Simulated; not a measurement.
**AlMo₄S₈ — coordination and 33S quadrupole coupling**

Cell: a structure deposited in the COD whose atoms were relaxed with PBE, the cell held.

```cif
data_AlMo4S8
_symmetry_space_group_name_H-M 'F-43m'
_symmetry_Int_Tables_number 216
_cell_length_a 9.7185
_cell_length_b 9.7185
_cell_length_c 9.7185
_cell_angle_alpha 90.000
_cell_angle_beta 90.000
_cell_angle_gamma 90.000
loop_
_atom_site_label
_atom_site_type_symbol
_atom_site_symmetry_multiplicity
_atom_site_Wyckoff_symbol
_atom_site_fract_x
_atom_site_fract_y
_atom_site_fract_z
Al Al 4 a 0.0000 0.0000 0.0000
Mo Mo 16 e 0.3975 0.6025 0.6025
S6 S 16 e 0.6345 0.3655 0.3655
S10 S 16 e 0.6347 0.3653 0.8653
```

One atom of each set is listed; the run and its k-mesh use a cell of 13 atoms with edges of 6.87, 6.87, 6.87 Å.

Level of theory: DFT, PBE, plane waves and PAW, scalar-relativistic, 420 eV cutoff, Γ-centred 6×6×6 k-points, Fermi–Dirac smearing 0.05 eV.

Q(33S) = -69.40 mb.

Q: Order the S environments from the weakest to the strongest quadrupole coupling.
A. S6: 3 Mo at 2.35 Å
B. S10: 1 Al at 2.27 Å, 3 Mo at 2.59 Å

A: B (4.44 MHz, η = 0.00), A (6.46 MHz, η = 0.00).

An axis of threefold or higher order runs through S10 and S6, so V_zz lies along it and η is zero.

The run finds no gap above 0.1 eV (a metal, or nearly one), so the gradients can move by 10 % or more with the k-mesh. Without spin–orbit coupling (the program notes it for Mo) the gradients can shift by some per cent, and by up to a factor of two, as the program warns.

The run behind this (13 atoms in its input) took 83 s of wall time on one thread of Arm Neoverse V1. Launch command: `dft run input.yaml --threads 1 --pin off --max-ram 2560MiB --backend cpu --events-out ev --progress --plain --runs-dir out`. The host was shared with other jobs. The program was a development build.
